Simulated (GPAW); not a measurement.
Input of a GPAW 26.7.0 run:

File run.py:

```python
from ase.calculators.mixing import SumCalculator
from ase.filters import FrechetCellFilter
from ase.io import read, write
from ase.optimize import BFGS
from dftd3.ase import DFTD3
from gpaw import GPAW, PW

atoms = read('POSCAR')

calc = GPAW(mode=PW(600),
            xc='revPBE',
            kpts={'size': (7, 7, 7), 'gamma': True},
            occupations={'name': 'fermi-dirac', 'width': 0.05},
            nbands=16,
            convergence={'density': 1e-05, 'forces': 0.0001},
            maxiter=150,
            txt='gpaw.txt')
atoms.calc = SumCalculator([calc, DFTD3(method='revpbe', damping='d3bj')])
opt = BFGS(FrechetCellFilter(atoms), trajectory='relax.traj', logfile='-')
done = opt.run(fmax=0.01, steps=60)
calc.write('gs.gpw')
write('result.traj', atoms)
print('Converged:', done)
print('Cell:', atoms.cell.cellpar().round(4))
print('Volume:', round(atoms.get_volume(), 4))
print(atoms.get_scaled_positions().round(5))
```

File POSCAR:

```
BaS
1.0
    0.0000000000      3.1937500000      3.1937500000
    3.1937500000      0.0000000000      3.1937500000
    3.1937500000      3.1937500000      0.0000000000
Ba S
1 1
Direct
    0.0000000000      0.0000000000      0.0000000000
    0.5000000000      0.5000000000      0.5000000000
```

Potentials or basis: the program's PAW data sets (release 1.2.1) made for this functional, pw.

Launch:

```bash
$ OMP_NUM_THREADS=1 python run.py
```

(1) Predict the relaxed volume.

(2) Predict the relaxed cell.

Answers

(1) 32.45 Å³/atom.

(2) a = 4.511 Å, b = 4.511 Å, c = 4.511 Å, α = 60.00°, β = 60.00°, γ = 60.00°.

Caveat: the real-space grid changes only in steps as the cell moves.

The revPBE+D3(BJ) cell relaxation behind this (2 atoms in its input) took 41 s (wall time) on one thread of Arm Neoverse V1. The host was shared with other jobs, which can slow a run.
